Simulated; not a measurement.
**What is wrong with this input? (Sn)**

Intended: Sn, PBE, plane waves and PAW. The input:

```yaml
crystal:
  lattice:
    - [-1.59075, 1.59075, 2.91565]
    - [1.59075, -1.59075, 2.91565]
    - [1.59075, 1.59075, -2.91565]
  atoms:
    - { symbol: Sn, position: [0.0, 0.0, 0.0] }
basis:
  ecutwfc: 420
kpoints:
  mp_grid: { grid: [18, 18, 18] }
hamiltonian:
  xc: pbe
scf:
  occupations: { method: gaussian, width: 0.1 }
  max_iter: 2
  convergence: { accept_max_iter: true }
  initial_density: { chi_scale: 0, normalization: atom }
output:
  forces: true
  stress: true
  eigenvalues: true
```

Command:

```bash
dft run input.yaml --threads 1 --pin off --max-ram 2560MiB --backend cpu --events-out ev --progress --plain --runs-dir out
```

Output, shortened (HF is the Harris–Foulkes energy, dr2 the density residual in eV):

```text
Warning: output.stress: scf.convergence.accept_max_iter lets an SCF close with its threshold on dr2 unmet. What such a close leaves in the stress no threshold then bounds, and a free energy that looks settled does not show it. To mend it, remove scf.convergence.accept_max_iter
Pseudopotential: Sn, paw, valence charge 14, recommended cutoff 420 eV (normal)
Crystal: 1 atom, lattice volume = 29.512 Å³
Basis set: ecut = 420 eV, 581 PW (Γ), exchange–correlation on 50×50×50 points (8 copies of the dense FFT grid, shifted against one another)
Bands: 11, of which v1, the nominal top of the filled ones, is band 7 counted from 1 (6 counted from 0)
Symmetry: 16 space group operations
Space group: I4/mmm (ITA 139), of the structure as read, at distance tolerance 3.1e-5 Å
k-points: 480 of 5832
Initial density: superposition of atomic densities
SCF iter   1: HF=-6024.119152 eV  Δρ=1.03e-2  dr2=3.94e-2
SCF iter   2: F=-6024.106642 eV  HF=-6024.112115 eV  Δρ=6.93e-3  dr2=1.63e-2
stopped at the declared iteration budget: scf.max_iter = 2 spent with dr2 = 1.6e-2 eV against the standard gate 1.0e-7 eV (scf.convergence.accept_max_iter; the run is reported unconverged — every observable carries the unconverged density's error)
SCF 1 stopped at its iteration budget after 2 iterations (unconverged): F = -6024.106642 eV  dr2 = 1.63e-2
SCF stopped at the declared iteration budget after 2 iterations (unconverged)
Free energy (F): -6024.106642 eV
E sigma→0 (E₀):  -6024.105210 eV
Entropy (-TS):   -0.002865 eV (-2.865 meV/atom)
Fermi energy:    9.761819 eV
--- Forces (eV/Å), atoms counted from 1 ---
  atom   1  Sn     0.00000000     0.00000000     0.00000000
--- Stress (GPa, compression-positive) ---
       -0.731486       0.000000      -0.000000
        0.000000      -0.731486      -0.000000
        0.000000       0.000000      -3.354347
  P = ⅓ Tr σ = -1.6058 GPa (-16.058 kbar)
```

Task: Name the fault and the cure.

Result: The fault is an unconverged density accepted at the iteration limit. The numbers come from a density that isn't self-consistent. The cure is a higher limit and no acceptance.

The change to the input (which also takes the starting density of the reference run):

```diff
 scf:
-  max_iter: 2
-  convergence: { accept_max_iter: true }
-  initial_density: { chi_scale: 0, normalization: atom }
```

Result of the mended run: a pressure of -1.63 GPa, no gap.

The mended run took 10 s on 1 thread of Intel(R) Xeon(R) Processor @ 2.70GHz (shared host), peak memory 0.46 GiB.

This form isn't the element's structure at ambient conditions.